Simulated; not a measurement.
**CaGe2 under pressure: fit and missing row**

CaGe2, R-3m, a = 3.950 Å, c = 15.587 Å. The structure is a Materials Project entry; whether it is the stable form wasn't checked. The program: PBEsol, PAW, 420 eV, Γ-centred 12×12×12 mesh on 3 atoms, Gaussian smearing 0.10 eV; no spin polarisation. Cell and atoms are relaxed at each pressure, and no other structure is tried, so the rows at high pressure may lie past a change of phase.

```
V (Å³/atom) P (GPa)
     14.915    60.03
     17.437    30.04
     19.470    15.02
     20.893     8.00
          ?     2.99
     23.396    -0.01
     24.902    -3.00
```

Question: Take V0 = 23.396 Å³/atom, count pressures from its P0 = -0.01 GPa, fit the third-order Birch–Murnaghan form to the other rows, and predict the missing volume.

Answer: With the Eulerian strain f = ½[(V0/V)^(2/3) − 1] and y = (P − P0)/[3f(1 + 2f)^(5/2)], the form is the line y = B0 + 1.5 B0 (B0′ − 4) f. Rows (f, y): 0.17502, 54.0; 0.10825, 56.7; 0.06514, 56.6; 0.03918, 56.4; -0.02037, 54.3. Means f = 0.07344, y = 55.600; Σ(Δf)² = 0.02157, ΣΔfΔy = -0.03799; the slope is their ratio. y = 55.73 − 1.761 f GPa, so B0 = 55.7 GPa and B0′ = 4 + 2 × (-1.761)/(3 × 55.73) = 3.98. P = 2.99 GPa is met at f = 0.01655 (y = 55.70), so V = V0 (1 + 2f)^(−3/2) = 22.281 Å³/atom. The run gave 22.286 Å³/atom, so the fit is 0.005 Å³/atom too low, within the rms miss on the fitted rows (0.060 Å³/atom). With a term in f² added B0′ becomes 4.50, so this figure hangs on the form.

The mesh isn't the same in all rows (12×12×12, 15×15×15).

Run times: 7 of the runs behind this (inputs of 3 atoms) took 34 to 73 s of wall time each (median 55 s), on one thread (processor not recorded). For example: PBEsol cell relaxation, 58 s. The program was a development build.
